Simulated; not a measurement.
## Nb3B4: band structure with HSE06

Crystal: Nb3B4.

```xyz
7
Lattice="-1.5685 1.6525 7.4100 1.5685 -1.6525 7.4100 1.5685 1.6525 -7.4100" Properties=species:S:1:pos:R:3 pbc="T T T"
Nb    1.5685    0.0000    0.0000
Nb    0.0000    0.0000   12.1524
Nb    0.0000    0.0000    2.6676
B     0.0000    0.0000    9.2477
B     0.0000    0.0000    5.5723
B     0.0000    1.6525    0.8299
B     1.5685    0.0000    6.5801
```

```yaml
Program: an electronic-structure code
Task: band structure
Functional: HSE06
Potentials_or_basis: built-in PAW
Cutoff: "420 eV (not typed: the program's choice for these potentials)"
k_mesh: 8 × 8 × 8
Occupations: fermi-dirac, width 0.05 eV
Spin: no spin polarisation
Path: "[[\"G\", \"X\", \"L\", \"T\", \"W\", \"R\", \"X1\", \"Z\", \"G\", \"Y\", \"S\", \"W\"], [\"L1\", \"Y\"], [\"Y1\", \"Z\"]]"
Points_for_each_segment_of_the_path: 4
```

```
Pressure               : -12.4 GPa
Largest force          : 2.779 eV/Å
Band gap on the k mesh : none (metal or under the smearing width)
```

Forces on the atoms (eV/Å):
```
Nb   0.000  0.000  0.000
Nb   0.000  0.000 -0.387
Nb   0.000  0.000  0.387
B    0.000  0.000  0.478
B    0.000  0.000 -0.478
B    0.000  0.000  2.779
B    0.000  0.000 -2.779
```

Stress tensor (GPa, compression positive):
```
 -7.92   0.00   0.00
  0.00 -10.85   0.00
  0.00   0.00 -18.37
```

Levels at the corners of the path, in eV from the Fermi level:
| point | band 22 | band 23 | band 24 | band 25 | band 26 | band 27 | band 28 | band 29 |
| --- | --- | --- | --- | --- | --- | --- | --- | --- |
| Γ | -3.80 | -3.64 | -2.55 | 0.66 | 0.89 | 1.42 | 1.53 | 1.88 |
| X | -3.03 | -2.97 | -2.87 | -1.03 | -0.46 | -0.14 | 0.92 | 1.31 |
| L | -4.64 | -4.07 | -1.72 | -1.57 | 2.70 | 3.10 | 3.33 | 3.88 |
| T | -4.65 | -4.08 | -1.71 | -1.54 | 2.94 | 2.97 | 3.34 | 3.96 |
| W | -4.60 | -4.08 | -1.73 | -1.51 | 2.94 | 3.06 | 3.24 | 3.94 |
| R | -3.18 | -3.07 | -2.74 | -1.23 | -0.34 | 0.29 | 0.33 | 1.68 |
| X1 | -3.03 | -2.97 | -2.87 | -1.03 | -0.46 | -0.14 | 0.92 | 1.31 |
| Z | -3.97 | -3.93 | -1.89 | 0.60 | 0.98 | 1.09 | 1.33 | 1.66 |
| Γ | -3.80 | -3.64 | -2.55 | 0.66 | 0.89 | 1.42 | 1.53 | 1.88 |
| Y | -3.05 | -2.44 | -1.17 | -1.15 | -1.02 | -0.33 | 1.64 | 1.69 |
| S | -2.82 | -2.45 | -1.64 | -1.30 | -0.48 | -0.18 | 1.19 | 1.69 |
| W | -4.60 | -4.08 | -1.73 | -1.51 | 2.94 | 3.06 | 3.24 | 3.94 |
| L1 | -4.64 | -4.07 | -1.72 | -1.57 | 2.70 | 3.10 | 3.33 | 3.88 |
| Y | -3.05 | -2.44 | -1.17 | -1.15 | -1.02 | -0.33 | 1.64 | 1.69 |
| Y1 | -3.05 | -2.44 | -1.17 | -1.15 | -1.02 | -0.33 | 1.64 | 1.69 |
| Z | -3.97 | -3.93 | -1.89 | 0.60 | 0.98 | 1.09 | 1.33 | 1.66 |

It took 10 min on 1 × NVIDIA H100 80GB HBM3 with 2 threads of AMD EPYC 7R13 Processor (Zen 3), with other jobs on the host, peak memory 8.8 GiB.

Caveat: the PAW data sets come from PBE, with cores solved anew for the run's functional, which leaves a small shift of forces and pressure; forces of over 1 eV/Å show positions far from the minimum, so gaps and moduli don't describe the material at rest; the thresholds are loose for stress.
